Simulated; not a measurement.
LaS:

```
La S
1.0
     0.00000    2.80490    2.80490
     2.80490    0.00000    2.80490
     2.80490    2.80490    0.00000
La S
1 1
Direct
  0.00000 0.00000 0.00000
  0.50000 0.50000 0.50000
```

The cell isn't the ideal one: volume scaled by 0.88.

| Item | Value |
| --- | --- |
| Program | unnamed code |
| Task | relaxation of cell and atoms |
| Functional | r2SCAN |
| Dispersion | rVV10 |
| Potentials or basis | built-in PAW |
| Cutoff | 500 eV (not typed: the program's choice for these potentials) |
| k mesh | 8 × 8 × 8 |
| Occupations | methfessel-paxton, width 0.1 eV |
| Spin | no spin polarisation |

At the start: volume 22.07 Å³/atom.

Q: Where does the relaxation end?

A: It ends after 5 steps and the volume is 25.25 Å³/atom (+14.4 %); space group Fm-3m (No. 225, to 0.05 Å).

Step by step:
| step | energy change (eV) | largest force (eV/Å) | volume (Å³) |
| --- | --- | --- | --- |
| 1 | 0.0000 | 0.0000 | 44.13 |
| 2 | -0.2755 | 0.0000 | 50.91 |
| 3 | -0.2765 | 0.0000 | 50.58 |
| 4 | -0.2765 | 0.0000 | 50.50 |
| 5 | -0.2779 | 0.0000 | 50.50 |

Final structure:
```yaml
crystal:
  lattice:
    - [0.00000, 2.93368, 2.93368]
    - [2.93368, 0.00000, 2.93368]
    - [2.93368, 2.93368, 0.00000]
  atoms:
    - { symbol: La, position: [0.00000, 0.00000, 0.00000] }
    - { symbol: S, position: [0.50000, 0.50000, 0.50000] }
```

Caveat: the magnetic or orbital state may not be the lowest; the plane-wave basis is chosen anew once the cell has moved, so the energies of steps on either side of that aren't comparable; the PAW data sets come from PBE, with cores solved anew for the run's functional, which leaves a small shift of forces and pressure.

Run time: a run of the calculation behind this (2 atoms in its input) took 23 s of wall time on one thread of Arm Neoverse V2. The command was `dft run input.yaml --threads 1 --pin off --max-ram 2560MiB --backend cpu --events-out ev --progress --plain --runs-dir out`. The host was shared, so the time is rough. The program was a development build.
